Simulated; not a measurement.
# Where the states of LuH2 lie

```xyz
3
Lattice="0.0000 2.5165 2.5165 2.5165 0.0000 2.5165 2.5165 2.5165 0.0000" Properties=species:S:1:pos:R:3 pbc="T T T"
Lu    0.0000    0.0000    0.0000
H     1.2583    1.2583    1.2583
H     3.7748    3.7748    3.7748
```

The cell is COD entry 9009021, as deposited and not checked against the literature; nothing was relaxed.

Spin–orbit coupling is left out, though it moves levels of the heavy atoms by tenths of an eV or more.

Method: DFT, PBE, all-electron LAPW, scalar-relativistic.

Sampling and basis: a Γ-centred 9×9×9 k mesh, Fermi–Dirac smearing of 0.01 eV, basis error target 1 meV/atom, no spin polarisation.

States per eV and cell, averaged over 0.4 eV, from -9.4 to 2.8 eV, with energies (bin centres) from the Fermi level; empty bins are left out. The partial columns, the largest 3 alone, are projections on Löwdin-orthogonalised atomic shells (those that the program's projection atoms carry: the occupied ones and, for some elements, an empty d or f shell; other empty shells have no column), summed over atoms of an element. Weights on diffuse s and p shells depend on that basis and aren't pure angular character.

```
E (eV)  total  Lu 4f  Lu 5d  H 1s
  -9.3   0.01   0.00   0.00  0.00
  -8.9   0.09   0.00   0.00  0.04
  -8.5   0.15   0.00   0.01  0.07
  -8.1   0.20   0.00   0.01  0.09
  -7.7   0.26   0.00   0.03  0.13
  -7.3   0.35   0.00   0.05  0.17
  -6.9   0.49   0.01   0.11  0.24
  -6.5   0.78   0.02   0.24  0.36
  -6.1   0.83   0.05   0.26  0.39
  -5.7   1.00   0.16   0.30  0.44
  -5.3   5.83   3.69   0.80  1.27
  -4.9  29.85  29.43   0.19  0.18
  -4.5   2.16   0.89   0.47  0.74
  -4.1   1.83   0.51   0.44  0.82
  -3.7   0.55   0.11   0.18  0.23
  -3.3   0.26   0.04   0.10  0.11
  -2.9   0.16   0.02   0.06  0.08
  -2.5   0.09   0.01   0.03  0.05
  -2.1   0.11   0.01   0.06  0.04
  -1.7   0.23   0.00   0.18  0.03
  -1.3   0.42   0.00   0.38  0.02
  -0.9   0.67   0.00   0.62  0.02
  -0.5   0.65   0.00   0.60  0.02
  -0.1   0.64   0.00   0.59  0.01
   0.3   0.58   0.00   0.53  0.01
   0.7   0.56   0.00   0.52  0.01
   1.1   0.52   0.00   0.48  0.01
   1.5   0.74   0.00   0.71  0.00
   1.9   1.17   0.00   1.13  0.00
   2.3   1.61   0.00   1.43  0.02
   2.7   1.34   0.00   1.15  0.04
```

**Question.** Which of the resolved shells contributes most within 0.3 eV of the Fermi level?

**Answer.** Lu 5d, with 93 % of all states there; H 1s follows with 2 %.

**Question.** Where is the centre of the filled Lu 4f states between -14 eV and the top of the filled states?

**Answer.** -4.97 eV from the Fermi level.

The run behind this (3 atoms in its input) took 11 s of wall time on one thread (processor not recorded). The program was a development build.
